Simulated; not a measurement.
SrFeO3: the effect of functional

SrFeO3:

```xyz
5
Lattice="3.8288 0.0000 0.0000 0.0000 3.8288 0.0000 0.0000 0.0000 3.8288" Properties=species:S:1:pos:R:3 pbc="T T T"
Sr    0.0000    0.0000    0.0000
Fe    1.9144    1.9144    1.9144
O     1.9144    1.9144    0.0000
O     1.9144    0.0000    1.9144
O     0.0000    1.9144    1.9144
```

The cell is a database's computed one.

Alike in all runs:

| Quantity | Value |
| --- | --- |
| Program | unnamed code |
| Task | band structure |
| Potentials or basis | all-electron LAPW, scalar-relativistic |
| Cutoff | 416 eV (chosen from the basis error) |
| Basis error allowed | 0.002 eV/atom |
| k mesh | 7 × 7 × 7 |
| Occupations | fermi-dirac, width 0.05 eV |
| Spin | collinear spin, ferromagnetic start |
| Starting moments | [0.0, 3.0, 0.0, 0.0, 0.0] μB |

```tsv
functional	pressure (GPa)	moment (μB)
PBEsol	?	?
LDA	-12.7	3.23
r2SCAN	-0.2	3.91
```

Task: What does the run with functional PBEsol give?

Result: Pressure -6.2 GPa; moment 3.34 μB.

Caveats: a cell with one magnetic atom can't hold antiferromagnetic order, which such compounds often take.

Wall times with 5 atoms in the input: LDA band structure, 16 s; PBEsol band structure, 17 s; r2SCAN band structure, 26 s. They ran on 4 threads of Intel Xeon Platinum 8375C (Ice Lake). The times give a sense of scale, and aren't a controlled comparison. The hosts were shared, and the program was a development build.
